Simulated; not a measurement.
Working through a dry run that shows the plan of CdAu3, space group I4/mmm

With the program through its Python package.

Input file `cdau3.xyz`:
```text
4
Lattice="-2.09973422 2.09973422 4.10805551 2.09973422 -2.09973422 4.10805551 2.09973422 2.09973422 -4.10805551" Properties=species:S:1:pos:R:3 pbc="T T T"
Cd    0.00000000    0.00000000    0.00000000
Au    0.00000000    2.09973422    2.05402775
Au    2.09973422    0.00000000    2.05402775
Au    0.00000000    0.00000000    4.10805551
```

Interactive session:
```pycon
>>> from dataclasses import dataclass
>>> import dft as az
>>> @dataclass
... class RunConfig:
...     filling: str = "Fermi-Dirac"
...     xc: str = "PBEsol"
...     scf_tol: float = 1e-08
...
>>> opts = RunConfig()
>>> system = az.Crystal.from_extxyz("cdau3.xyz")
>>> [site.symbol for site in system.resolved().sites]
['Cd', 'Au', 'Au', 'Au']
>>> setup = (
...     system.calculation()
...     .occupations(opts.filling)
...     .functional(opts.xc)
...     .scf(tolerance=opts.scf_tol)
...     .kpoints(7, center="gamma")
... )
>>> session = setup.session()
DeckWarning: basis.ecutwfc = 420 eV, auto-derived from the records' recommended cutoffs: set by Cd (normal level)
>>> print("features:", ", ".join(session.active_features))
features: AnyPaw, Paw, PbeFamilyXc, FractionalOccupations
>>> print("SCF threshold (eV):", session.dr2_threshold)
SCF threshold (eV): 1e-08
>>> planned = session.plan(dry_run=True)
>>> told = planned.describe()
>>> for name in ("ecut_ev", "ecutrho_ev", "n_bands", "nominal_top_band", "n_pw_range", "fft_dense", "fft_smooth", "n_sym_ops", "cell_volume_ang3"):
...     print(f"{name:18s} {told[name]}")
...
ecut_ev            420.0
ecutrho_ev         1680.0
n_bands            44
nominal_top_band   39
n_pw_range         [1390, 1434]
fft_dense          [36, 36, 36]
fft_smooth         [36, 36, 36]
n_sym_ops          16
cell_volume_ang3   72.44775746206597
>>> print("irreducible k-points and weights")
irreducible k-points and weights
>>> for k, weight in zip(told.kpoints_frac, told.kweights):
...     print(f"  {k[0]:8.4f} {k[1]:8.4f} {k[2]:8.4f}  {weight:.5f}")
...
    0.0000   0.0000   0.0000  0.00292
    0.0000   0.0000   0.1429  0.01166
    0.0000   0.0000   0.2857  0.01166
    0.0000   0.0000   0.4286  0.01166
    0.0000   0.1429   0.0000  0.02332
    0.0000   0.1429   0.1429  0.04665
    0.0000   0.1429   0.2857  0.04665
    0.0000   0.1429   0.4286  0.02332
    0.0000   0.2857   0.0000  0.02332
    0.0000   0.2857   0.1429  0.04665
    0.0000   0.2857   0.2857  0.04665
    0.0000   0.2857  -0.1429  0.02332
    0.0000   0.4286   0.0000  0.02332
    0.0000   0.4286   0.1429  0.04665
    0.0000   0.4286   0.2857  0.02332
    0.0000   0.4286  -0.2857  0.04665
    0.1429   0.1429   0.1429  0.02332
    0.1429   0.1429   0.2857  0.02332
    0.1429   0.1429  -0.1429  0.00583
    0.1429   0.2857   0.1429  0.04665
    0.1429   0.2857   0.2857  0.02332
    0.1429   0.2857  -0.2857  0.02332
    0.1429   0.4286  -0.4286  0.02332
    0.1429   0.4286  -0.2857  0.02332
    0.1429  -0.4286   0.4286  0.02332
    0.1429  -0.4286  -0.4286  0.04665
    0.1429  -0.2857   0.2857  0.02332
    0.1429  -0.2857   0.4286  0.04665
    0.1429  -0.2857  -0.4286  0.02332
    0.1429  -0.1429   0.1429  0.01166
    0.1429  -0.1429   0.2857  0.02332
    0.1429  -0.1429   0.4286  0.02332
    0.2857   0.2857  -0.2857  0.00583
    0.2857   0.4286  -0.4286  0.02332
    0.2857  -0.4286   0.4286  0.02332
    0.2857  -0.4286  -0.4286  0.02332
    0.2857  -0.2857   0.2857  0.01166
    0.2857  -0.2857   0.4286  0.02332
    0.4286   0.4286  -0.4286  0.00583
    0.4286  -0.4286   0.4286  0.01166
```

The structure comes from a database and needn't be a stable phase.

Run time: the run behind this (4 atoms in its input) needed 0.9 s on one thread of Arm Neoverse V1. The host was shared, so the time is rough. The program was a development build.
